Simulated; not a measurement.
# Defect calculation, host Li$_{2}$Se

Level of theory: DFT PBE, scalar-relativistic, plane waves, PAW. Settings: 420 eV cutoff, 2×2×2 k-mesh, shifted by half a step, Gaussian smearing of 0.01 eV, collinear spin in charge +1, -1 alone.

Host crystal, relaxed:

```xyz
3
Lattice="0.0000 3.0031 3.0031 3.0031 0.0000 3.0031 3.0031 3.0031 0.0000" Properties=species:S:1:pos:R:3 pbc="T T T"
Li    4.5046    4.5046    4.5046
Li    1.5015    1.5015    1.5015
Se    0.0000    0.0000    0.0000
```

Supercell of 48 atoms, rows in host cell vectors: 1 -3 1; 1 1 -3; 1 1 1. Atoms relax at the host's cell, keeping the symmetry that the supercell leaves at the site. The cell is small, so energies carry finite-size errors of tenths of an eV. The host's Kohn–Sham gap is 2.98 eV. Atoms are taken from and returned to the elements' standard states. Charged cells are corrected for image charges with the computed static dielectric tensor (mean 8.2) and aligned with the host's potential at far atoms (alignment terms reach 0.39 eV; the program doubts the alignment in some charges, where it is up to 0.39 eV). No band-filling term is added, and the Fermi level counts from the host's valence band top.

The defect is a foreign atom on a Li site at (0.750, 0.750, 0.750) of the host cell.

```tsv
charge	E_f at the valence band top (eV)	over the neutral state (eV)	moment (μB)	largest move (Å)	atoms near the site
+1	2.14	0.33	1.00	0.09	4 Se at 2.67 Å, 6 Li at 3.01 Å
0	1.81	0.00	0.00	0.10	4 Se at 2.70 Å, 6 Li at 2.97 Å
-1	5.33	3.52	0.50	0.13	4 Se at 2.73 Å, 6 Li at 2.96 Å
```

Among the charges computed the stable one is 0 at the valence band top and stays so across the gap. In charge +1, -1 the extra carrier would gain by moving to a band edge of the host, so it isn't bound in the gap. In charge +1, -1 the cell has partly filled bands: a level of the defect may be part filled, the carrier may sit in the host's bands, or levels may cross between the k points, so transitions that involve it are doubtful. Fractional moments come from partly filled bands of the small cell.

**Question.** Which element is it? Judge by the nearest distance in charge 0 and covalent radii.
A. Zr
B. N
C. Hf
D. Ag
E. Al

**Answer.** D. The nearest neighbour is Se at 2.70 Å, and the summed covalent radii with Se are 2.65 Å for Ag, 2.41 Å for Al, 2.95 Å for Hf, 1.91 Å for N, 2.95 Å for Zr, so Ag fits best. Bonds can miss such sums by a tenth of an ångström or more.

Time and hardware: 7 of the runs behind this needed 3.3 s to 4.1 min of wall time each (median 11 s), on 1 to 4 threads of Arm Neoverse V1 (where recorded). Among them: PBE single point, 11 s on 4 threads; PBE relaxation (3 runs), 1.8 to 4.1 min each on 4 threads. Launch command of the longest: `dft run input.yaml --threads 4 --pin off --max-ram 6144MiB --backend cpu --events-out ev --progress --plain --runs-dir out`. Each time covers all that its run computed. Some machines were shared, and the program was a development build.
